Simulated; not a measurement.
# K2PtBr6: a trial structure relaxed

Where does K2PtBr6 go from the start given, structure reported for this formula (Fm-3m, No. 225)?

Method: DFT PBE, scalar-relativistic, plane waves, PAW.

### 1 The structure to begin with

It takes space group Fm-3m (No. 225, cubic). The conventional cell has a = 10.350 Å, b = 10.350 Å, c = 10.350 Å, α = 90.00°, β = 90.00°, γ = 90.00°. K (site symmetry -43m) is surrounded by 12 Br at 3.66 Å. Pt (site symmetry m-3m) is surrounded by 6 Br at 2.48 Å. Br (site symmetry 4mm) has 1 Pt at 2.48 Å and 4 K at 3.66 Å in its first shell of neighbours.

Structure file:

```xyz
9
Lattice="0.0000 5.1750 5.1750 5.1750 0.0000 5.1750 5.1750 5.1750 0.0000" Properties=species:S:1:pos:R:3 pbc="T T T"
K     2.5875    2.5875    2.5875
K     7.7625    7.7625    7.7625
Pt    0.0000    0.0000    0.0000
Br    2.4840    5.1750    5.1750
Br    5.1750    2.4840    5.1750
Br    7.8660    5.1750    5.1750
Br    5.1750    7.8660    5.1750
Br    5.1750    5.1750    2.4840
Br    5.1750    5.1750    7.8660
```

### 2 A first look at the start

Contents of input.yaml:

```yaml
crystal:
  lattice:
    - [0.0, 5.175, 5.175]
    - [5.175, 0.0, 5.175]
    - [5.175, 5.175, 0.0]
  atoms:
    - { symbol: K, position: [0.25, 0.25, 0.25] }
    - { symbol: K, position: [0.75, 0.75, 0.75] }
    - { symbol: Pt, position: [0.0, 0.0, 0.0] }
    - { symbol: Br, position: [0.76, 0.24, 0.24] }
    - { symbol: Br, position: [0.24, 0.76, 0.24] }
    - { symbol: Br, position: [0.24, 0.76, 0.76] }
    - { symbol: Br, position: [0.76, 0.24, 0.76] }
    - { symbol: Br, position: [0.24, 0.24, 0.76] }
    - { symbol: Br, position: [0.76, 0.76, 0.24] }
basis:
  ecutwfc: 420
kpoints:
  mp_grid: { grid: [4, 4, 4] }
hamiltonian:
  xc: pbe
scf:
  occupations: { method: gaussian, width: 0.1 }
  lower_state_search: "off"
output:
  forces: true
  stress: true
  eigenvalues: true
```

On the command line:

```
dft run input.yaml --threads 1 --pin off --max-ram 2560MiB --backend cpu --events-out ev --progress --plain --runs-dir out
```

What it wrote:

```text
Warning: RAYON_NUM_THREADS=1 ignored (pool sized by the plan → 1); use --threads N
Engine: dft, aarch64-unknown-linux-gnu
Pseudopotentials: kind: paw
Pseudopotential: K, paw, valence charge 9, recommended cutoff 420 eV (normal), K.paw
Pseudopotential: Pt, paw, valence charge 18, recommended cutoff 420 eV (normal), Pt.paw
Pseudopotential: Br, paw, valence charge 7, recommended cutoff 420 eV (normal), Br.paw
Functional definition: PBE
  parameter kappa = 0.804
  parameter beta = 0.06672455060314922
  exchange = pbe_x(kappa = kappa, mu = beta*pi^2/3)
  correlation = pbe_c(beta = beta)
Crystal: 9 atoms, lattice volume = 277.179 Å³
Basis set: ecut = 420 eV, 5521 PW (Γ), exchange–correlation on 100×100×100 points (8 copies of the dense FFT grid, shifted against one another)
Bands: 48, of which v1, the nominal top of the filled ones, is band 39 counted from 1 (38 counted from 0)
Symmetry: 48 space group operations
Space group: Fm-3m (ITA 225), of the structure as read, at distance tolerance 6.5e-5 Å
k-points: 8 of 64
Non-local potential: K, projectors of the file, l = 0: 3, l = 1: 2, l = 2: 2
Non-local potential: Pt, projectors of the file, l = 0: 3, l = 1: 2, l = 2: 2, l = 3: 1
Non-local potential: Br, projectors of the file, l = 0: 2, l = 1: 2, l = 2: 2
PAW form: soft (Blöchl's): semilocal exchange-correlation on the pseudo side does not see the compensation charge
PAW one-centre angular grid: K, 110 points (default); XC on 64 Gauss nodes
PAW one-centre angular grid: Pt, 590 points (default); XC on 64 Gauss nodes
PAW one-centre angular grid: Br, 110 points (default); XC on 64 Gauss nodes
Initial density: superposition of atomic densities (neutral atoms: chi_scale 0, normalization atom), corrected by the library's trained network
Initial wavefunctions: pseudopotential atomic-orbital guess
Functional: x = pbe(κ = 0.804, μ = 0.2195149727645171), c = pbe(β = 0.06672455060314922)
SCF iter   1: F=—  HF=-32306.629719 eV  |F-HF|=—  |Δ(HF+E_count)|=         —  Δρ=7.73e-4  dr2=5.12e-4  ethr=1.77e-3  ⟨swp⟩=10.5  Hψ=1903  notcnv=0  defer=10
preconditioner: auto → Resta (q_TF=auto, 2.209 Å⁻¹)  ε∞=3.4  [insulator: Δε(μ)=1.057 eV  Ē_g=11.703 eV  σ=0.100 eV  W_gap=1.00  n_scr=58 (ndim 8)  ℏωp=18.1 eV  f_vac=0.025  D(μ)=0.00/eV (n_scr^D=0)  ε∞_Penn≈3.4]
SCF iter   2: F=—  HF=-32306.639201 eV  |F-HF|=—  |Δ(HF+E_count)|=   9.48e-3  Δρ=5.39e-4  dr2=1.03e-3  ethr=6.56e-7  ⟨swp⟩=3.0  Hψ=1016  notcnv=0  defer=13
SCF iter   3: F=—  HF=-32306.639317 eV  |F-HF|=—  |Δ(HF+E_count)|=   1.16e-4  Δρ=3.11e-4  dr2=1.08e-4  ethr=6.56e-7  ⟨swp⟩=2.0  Hψ=504  notcnv=0  defer=13
SCF iter   4: F=—  HF=-32306.639447 eV  |F-HF|=—  |Δ(HF+E_count)|=   1.30e-4  Δρ=1.63e-4  dr2=4.18e-5  ethr=1.38e-7  ⟨swp⟩=2.1  Hψ=633  notcnv=0  defer=2
automatic band count: iteration 4 solves 46 bands in place of 48: the levels show a gap, and the empty bands left out lie too high to hold charge; the band table lists the bands solved (type scf.n_extra_bands for more)
SCF iter   5: F=—  HF=-32306.639322 eV  |F-HF|=—  |Δ(HF+E_count)|=   1.26e-4  Δρ=2.48e-5  dr2=4.02e-6  ethr=5.35e-8  ⟨swp⟩=2.0  Hψ=616  notcnv=0  defer=2
SCF iter   6: F=—  HF=-32306.639321 eV  |F-HF|=—  |Δ(HF+E_count)|=   1.25e-7  Δρ=1.05e-5  dr2=7.10e-7  ethr=5.16e-9  ⟨swp⟩=1.1  Hψ=353  notcnv=0  defer=2
SCF iter   7: F=-32306.639321 eV  HF=-32306.639321 eV  |F-HF|=3.97e-9  |Δ(HF+E_count)|=   2.72e-8  Δρ=1.95e-6  dr2=1.58e-8  ethr=1.28e-10  ⟨swp⟩=9.4  Hψ=1747  notcnv=0
SCF 1 converged in 7 iterations: F = -32306.639321 eV  dr2 = 1.58e-8
SCF converged after 7 iterations
Free energy (F): -32306.639321 eV
Harris-Foulkes:  -32306.639321 eV  (|F-HF|=3.97e-9)
Internal energy: -32306.639321 eV  (E = F + TS)
E sigma→0 (E₀):  -32306.639321 eV
Fermi energy:    3.834401 eV
--- Per-component energies (eV) ---
  E_band       = -764.797586
  E_kinetic    = 1943.307089
  E_local      = -6395.501980  (includes V_loc(G=0)·N_el)
  E_nonlocal   = 645.800844
  E_hartree    = 2354.294621
  E_xc         = -2117.342763
  E_vxc        = -1251.833629  (∫ρ·V_xc dr)
  E_paw        = -24497.358257  (= ΣΔE_a)
  E_vpaw       = -415.164893  (= ΣTr[D̂ρ^β])
  E_aug_tail   = 0.000200  (compensation charges beyond the density's cutoff)
  E_ewald      = -4239.839075
  E_smearing   = -0.000000  (= −TS)
  E_closure    = -0.000000  (closes the sum)
  Σ components = -32306.639321   (vs F -32306.639321, Δ=0.00e0)
--- Forces (eV/Å), atoms counted from 1 ---
  atom   1  K      0.00000000    -0.00000000    -0.00000000
  atom   2  K     -0.00000000     0.00000000    -0.00000000
  atom   3  Pt    -0.00000000     0.00000000    -0.00000000
  atom   4  Br     0.12229217    -0.00000000     0.00000000
  atom   5  Br    -0.00000000     0.12229217    -0.00000000
  atom   6  Br    -0.12229217     0.00000000    -0.00000000
  atom   7  Br    -0.00000000    -0.12229217     0.00000000
  atom   8  Br     0.00000000    -0.00000000     0.12229217
  atom   9  Br    -0.00000000    -0.00000000    -0.12229217
  max |Σ_I F_I| component: 9.71e-17 eV/Å
--- Stress (GPa, compression-positive) ---
        1.204453      -0.000000       0.000000
        0.000000       1.204453      -0.000000
        0.000000       0.000000       1.204453
  P = ⅓ Tr σ = 1.2045 GPa (12.045 kbar)
--- Band table (eV; the first three rows and the last of 8) ---
  k-point 0: bands = ["-95.1603", "-49.3526", "-49.3526", "-49.3526", "-25.3131", "-25.3120", "-11.0101", "-10.2361", "-10.2361", "-10.2361", "-10.1479", "-10.1479", "-8.8056", "-8.8056", "-8.8056", "-8.7913", "-8.7913", "-8.7913", "-1.8772", "-1.0228", "-1.0228", "-0.5495", "-0.5495", "-0.5495", "0.2831", "0.2831", "0.2831", "2.3169", "2.3169", "2.3169", "2.3678", "2.3678", "2.3678", "2.8262", "2.8262", "2.8262", "3.2983", "3.2983", "3.2983", "5.6186", "5.6186", "7.7405", "7.8142", "8.7826", "9.4611", "9.4611"]
  k-point 1: bands = ["-95.1603", "-49.3526", "-49.3526", "-49.3526", "-25.3130", "-25.3121", "-10.9595", "-10.3246", "-10.2316", "-10.2316", "-10.1600", "-10.1600", "-8.7984", "-8.7984", "-8.7878", "-8.7878", "-8.7846", "-8.7801", "-1.6706", "-1.1206", "-1.1206", "-0.5266", "-0.4906", "-0.4906", "0.1561", "0.5650", "0.5650", "1.9545", "1.9545", "2.0168", "2.4714", "2.5930", "2.6067", "2.6067", "2.7958", "2.7958", "3.0462", "3.0462", "3.1590", "5.4119", "5.4119", "8.2931", "8.4990", "9.2161", "9.8738", "9.8738"]
  k-point 2: bands = ["-95.1603", "-49.3526", "-49.3526", "-49.3526", "-25.3125", "-25.3125", "-10.8924", "-10.4276", "-10.2247", "-10.2247", "-10.1745", "-10.1745", "-8.7895", "-8.7895", "-8.7859", "-8.7859", "-8.7691", "-8.7650", "-1.4275", "-1.1991", "-1.1991", "-0.4565", "-0.4214", "-0.4214", "-0.0168", "0.8643", "0.8643", "1.5870", "1.7834", "1.7834", "2.5121", "2.5970", "2.5970", "2.6495", "2.7691", "2.7691", "2.7957", "2.7957", "2.9459", "5.2528", "5.2528", "9.1170", "9.5322", "9.5391", "10.2400", "10.6403"]
  k-point 7: bands = ["-95.1603", "-49.3526", "-49.3526", "-49.3526", "-25.3125", "-25.3125", "-10.8570", "-10.4149", "-10.2644", "-10.2644", "-10.1923", "-10.1588", "-8.7870", "-8.7866", "-8.7782", "-8.7782", "-8.7645", "-8.7572", "-1.3922", "-1.2919", "-1.0696", "-0.4842", "-0.4842", "-0.3346", "0.6282", "0.6890", "0.6890", "1.7873", "1.7873", "1.9844", "1.9844", "2.0201", "2.3121", "2.3536", "2.8121", "2.8121", "2.9726", "2.9726", "3.0670", "4.7431", "5.3337", "9.6567", "10.3866", "10.3866", "10.4987", "10.5444"]
```

Run time: 13 s. Hardware: 1 thread of Arm Neoverse V1, shared host; peak memory 0.49 GiB.

The probe gives pressure 1.2 GPa, largest force 0.12 eV/Å, gap on this mesh 1.07 eV. By this gap the next run takes a mesh of 6×6×6 and a smearing of 0.02 eV.

[end of part 1 of 3]
